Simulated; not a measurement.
Density of states of SnSb (R-3m, a = 4.371 Å, b = 4.371 Å, c = 10.739 Å, α = 90.00°, β = 90.00°, γ = 120.00°), in states per eV and primitive cell, averaged over bins of 0.3 eV. Level of theory: DFT PBE, scalar-relativistic, plane waves, PAW.

Cutoff 420 eV; k points 12×12×12 on the computed 2-atom cell (Γ-centred); Gaussian smearing, width 0.10 eV; no spin polarisation.

The cell is relaxed at this level. The states (both spins) are summed by tetrahedra on a 18×18×18 mesh at the self-consistent density. Energies are bin centres; the table starts no lower than −8 eV and ends at 6 eV, or lower where the solved bands end.

It is a metal at this level.

```csv
E − E_F (eV),total,Sb 5p,Sn 5p,Sn 5s,Sb 5s
-7.70,0.27,0.10,0.01,0.16,0.01
-7.40,0.65,0.21,0.02,0.39,0.03
-7.10,1.23,0.33,0.04,0.77,0.08
-6.80,1.06,0.25,0.04,0.64,0.12
-6.50,0.78,0.18,0.04,0.43,0.13
-6.20,0.66,0.14,0.04,0.35,0.14
-5.90,0.58,0.11,0.03,0.29,0.14
-5.60,0.46,0.09,0.02,0.22,0.12
-5.30,0.28,0.06,0.02,0.12,0.08
-5.00,0.21,0.05,0.01,0.09,0.06
-4.70,0.35,0.13,0.11,0.07,0.05
-4.40,0.50,0.21,0.19,0.06,0.04
-4.10,0.61,0.28,0.24,0.05,0.03
-3.80,0.72,0.34,0.29,0.05,0.03
-3.50,0.82,0.40,0.33,0.05,0.03
-3.20,0.95,0.48,0.39,0.04,0.03
-2.90,1.14,0.59,0.47,0.04,0.03
-2.60,1.41,0.76,0.57,0.04,0.03
-2.30,1.37,0.74,0.54,0.05,0.03
-2.00,1.36,0.73,0.52,0.06,0.04
-1.70,1.34,0.73,0.49,0.06,0.04
-1.40,1.33,0.73,0.47,0.07,0.04
-1.10,1.32,0.74,0.45,0.08,0.04
-0.80,1.32,0.75,0.42,0.08,0.05
-0.50,1.27,0.74,0.37,0.09,0.04
-0.20,1.15,0.69,0.30,0.10,0.04
0.10,0.86,0.43,0.26,0.11,0.03
0.40,1.16,0.60,0.32,0.17,0.04
0.70,0.98,0.52,0.25,0.15,0.03
1.00,0.51,0.24,0.14,0.08,0.03
1.30,0.43,0.07,0.30,0.02,0.02
1.60,1.07,0.15,0.77,0.02,0.09
1.90,1.25,0.23,0.81,0.04,0.12
2.20,1.10,0.27,0.64,0.05,0.09
2.50,1.01,0.30,0.54,0.05,0.07
2.80,1.06,0.31,0.50,0.05,0.06
3.10,1.19,0.33,0.49,0.05,0.06
3.40,1.36,0.35,0.50,0.05,0.05
3.70,1.43,0.35,0.48,0.05,0.04
4.00,1.20,0.34,0.45,0.04,0.03
4.30,1.63,0.44,0.58,0.04,0.04
4.60,1.64,0.44,0.57,0.03,0.03
4.90,1.53,0.39,0.52,0.03,0.02
```

The columns after the total are the Löwdin projections on the occupied valence shells of the potentials. The rest of the total lies in shells that are empty in the free atom, which aren't projected, and between the atoms.

Spin-orbit coupling is left out, which matters for the bands of heavy elements.

Time and hardware: 3 timed runs behind this (inputs of 2 atoms) took 6.6 to 45 s of wall time each, on one thread of Arm Neoverse V1 (where recorded). Among them: PBE single point, 45 s. Launch command of the longest: `dft run input.yaml --threads 1 --pin off --max-ram 2560MiB --backend cpu --events-out ev --progress --plain --runs-dir out`. Some hosts were shared, and the program was a development build.
